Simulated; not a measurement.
NbNO: 17O NMR of the central transition

Cell: a COD entry, atoms as given.

Space group P2_1/c (No. 14); a = 4.9700, b = 5.0330, c = 5.1930 Å, β = 100.23°.

| site | Wyckoff | site symmetry | x | y | z |
| --- | --- | --- | --- | --- | --- |
| Nb | 4e | 1 | 0.2911 | 0.0472 | 0.2151 |
| N | 4e | 1 | 0.4402 | 0.7546 | 0.4782 |
| O | 4e | 1 | 0.0636 | 0.3244 | 0.3476 |

One atom of each set is listed.

Level of theory: DFT, PBE, plane waves and PAW, scalar-relativistic, 420 eV cutoff, Γ-centred 4×4×4 k-points, Fermi–Dirac smearing 0.02 eV.

17O has I = 5/2 and Q = -25.58 mb (Pyykkö 2018); at 14.1 T its Larmor frequency is ν₀ = 81.4 MHz. Only the quadrupole interaction is simulated: positions count from each site's isotropic chemical shift, and J coupling is left out, as are shift anisotropy and dipolar coupling, which fast spinning averages.

Problem. Simulate the second-order pattern (fast magic-angle spinning, Gaussian broadening 0.02 kHz) of site O (3 Nb at 1.99–2.14 Å).

Solution. The calculation gives C_Q = 1.57 MHz and η = 0.92, so ν_Q = 0.236 MHz and the centre of gravity lies at -2.87 ppm (-0.233 kHz).

```json
{"offset (kHz)": "-0.5451", "height": "0"}
{"offset (kHz)": "-0.5202", "height": "4"}
{"offset (kHz)": "-0.4953", "height": "14"}
{"offset (kHz)": "-0.4703", "height": "18"}
{"offset (kHz)": "-0.4454", "height": "19"}
{"offset (kHz)": "-0.4205", "height": "20"}
{"offset (kHz)": "-0.3955", "height": "21"}
{"offset (kHz)": "-0.3706", "height": "23"}
{"offset (kHz)": "-0.3457", "height": "25"}
{"offset (kHz)": "-0.3207", "height": "29"}
{"offset (kHz)": "-0.2958", "height": "48"}
{"offset (kHz)": "-0.2709", "height": "89"}
{"offset (kHz)": "-0.2459", "height": "100"}
{"offset (kHz)": "-0.2210", "height": "74"}
{"offset (kHz)": "-0.1961", "height": "55"}
{"offset (kHz)": "-0.1711", "height": "46"}
{"offset (kHz)": "-0.1462", "height": "40"}
{"offset (kHz)": "-0.1213", "height": "36"}
{"offset (kHz)": "-0.0963", "height": "33"}
{"offset (kHz)": "-0.0714", "height": "31"}
{"offset (kHz)": "-0.0465", "height": "29"}
{"offset (kHz)": "-0.0215", "height": "26"}
{"offset (kHz)": "0.0034", "height": "10"}
{"offset (kHz)": "0.0283", "height": "0"}
```

At this cell the PBE pressure is 5 GPa, so with PBE the cell would grow if it were relaxed. The largest force is 0.8 eV/Å, so the atoms aren't at the calculated equilibrium and relaxing them would move these values. Without spin–orbit coupling (the program notes it for Nb) the gradients can shift by some per cent, and by up to a factor of two, as the program warns.

The run behind this (12 atoms in its input) needed 19 s of wall time on one thread of Arm Neoverse V1. Command: `dft run input.yaml --threads 1 --pin off --max-ram 2560MiB --backend cpu --events-out ev --progress --plain --runs-dir out`. The host was shared with other jobs. The program was a development build.
